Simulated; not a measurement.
Write the native input for the program that does the following.

- Task: single point
- Functional: PBEsol
- Potentials or basis: built-in PAW
- Cutoff: 420 eV (not typed: the program's choice for these potentials)
- k mesh: 8 × 8 × 5
- Occupations: fermi-dirac, width 0.05 eV
- Spin: no spin polarisation

The system is TiAu.

```
CELL_PARAMETERS angstrom
3.32226 0.00000 0.00000
0.00000 3.32226 0.00000
0.00000 0.00000 6.10292
ATOMIC_POSITIONS crystal
Au 0.50000 0.00000 0.63966
Au 0.00000 0.50000 0.36034
Ti 0.50000 0.00000 0.13550
Ti 0.00000 0.50000 0.86450
```

Measurements of this composition are mostly on another form, of space group No. 51.

One way to write it, as run:

input.yaml

```yaml
crystal:
  lattice:
    - [3.32226218, 0.0, 0.0]
    - [0.0, 3.32226218, 0.0]
    - [0.0, 0.0, 6.10292196]
  atoms:
    - { symbol: Au, position: [0.5, 0.0, 0.63965515] }
    - { symbol: Au, position: [0.0, 0.5, 0.36034485] }
    - { symbol: Ti, position: [0.5, 0.0, 0.13550115] }
    - { symbol: Ti, position: [0.0, 0.5, 0.86449885] }
hamiltonian:
  xc: pbesol
  pseudopotentials: { kind: paw }
kpoints:
  mp_grid: { grid: [8, 8, 5] }
scf:
  occupations: { method: fermi_dirac, width: 0.05 }
output:
  forces: true
  stress: true
  eigenvalues: true
```

Potentials or basis: built-in PAW.

The run is started by

```console
$ dft run input.yaml --threads 2 --pin off --max-ram 5632MiB --backend cpu --events-out ev --progress --plain --runs-dir out
```

It gave:

- Pressure: -3.7 GPa
- Largest force: 0.020 eV/Å
- Band gap on the k mesh: none (metal or under the smearing width)

Caveat: the PAW data sets come from PBE, with cores solved anew for the run's functional, which leaves a small shift of forces and pressure.

Run time: 2.9 s on 2 threads of Arm Neoverse V2, with other jobs on the host, peak memory 0.39 GiB.
